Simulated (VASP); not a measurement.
LiHF₂ in VASP 6.6.1, single-point calculation

INCAR

```
NELM = 3
NSW = 0
LASPH = .TRUE.
ENCUT = 520
NBANDS = 17
ISIF = 2
LREAL = .FALSE.
IBRION = -1
EDIFF = 1E-7
ISMEAR = -1
PREC = Accurate
SIGMA = 0.02
GGA = PE
LWAVE = .FALSE.
LCHARG = .FALSE.
```

KPOINTS

```
KPOINTS created by Atomic Simulation Environment
0
Gamma
10 10 6
0 0 0
```

POSCAR

```
Li H  F
 1.0000000000000000
     2.5291183803999999   -1.5013741091999999   -0.2569579513000000
     2.5291183803999999    1.5013741091999999   -0.2569579513000000
    -2.9271925867999999    0.0000000000000000    4.6845733073000000
 Li  H   F
   1   1   2
Cartesian
  0.0000000000000000 -0.0000000000000000  0.0000000000000000
 -1.4635962934000002  0.0000000000000000  2.3422866536500004
 -1.3465208677331229 -0.0000000000000000  3.4715312151635982
  3.4775650417331221 -0.0000000000000001  0.6991261895364026
```

The recommended PBE PAW datasets give the neutral cell 18 valence electrons.

Command

```
mpirun -np 1 vasp_std
```

Task: Predict the outcome of this run.

Result: It didn't converge.

OSZICAR

```
N       E                     dE             d eps       ncg     rms          rms(c)
DAV:   1     0.812788522940E+02    0.81279E+02   -0.95039E+03  5904   0.105E+03
DAV:   2    -0.155775363283E+02   -0.96856E+02   -0.94409E+02  7586   0.250E+02
DAV:   3    -0.192607127111E+02   -0.36832E+01   -0.36637E+01  7239   0.441E+01
   1 F= -.19260713E+02 E0= -.19260713E+02  d E =-.802696E-11
```

Standard output (part)

```
POSCAR found type information on POSCAR LiH F
 POSCAR found :  3 types and       4 ions
 LDA part: xc-table for (Slater+PW92), standard interpolation
 POSCAR, INCAR and KPOINTS ok, starting setup
 WAVECAR not read
 entering main loop
|     The electronic self-consistency was not achieved in the given           |
|     number of steps (NELM). The forces and other quantities evaluated       |
|     might not be reliable so examine the results carefully. If you find     |
|     spurious results, we suggest increasing NELM, if you were close to      |
|     convergence or switching to a different ALGO or adjusting the           |
|     density mixing parameters otherwise.                                    |
```

The fault: too few electronic steps.

Timing: the VASP run behind this (4 atoms in its input) lasted 14 s of wall time on one MPI rank of Intel Xeon Platinum 8488C. The host was shared with other jobs.
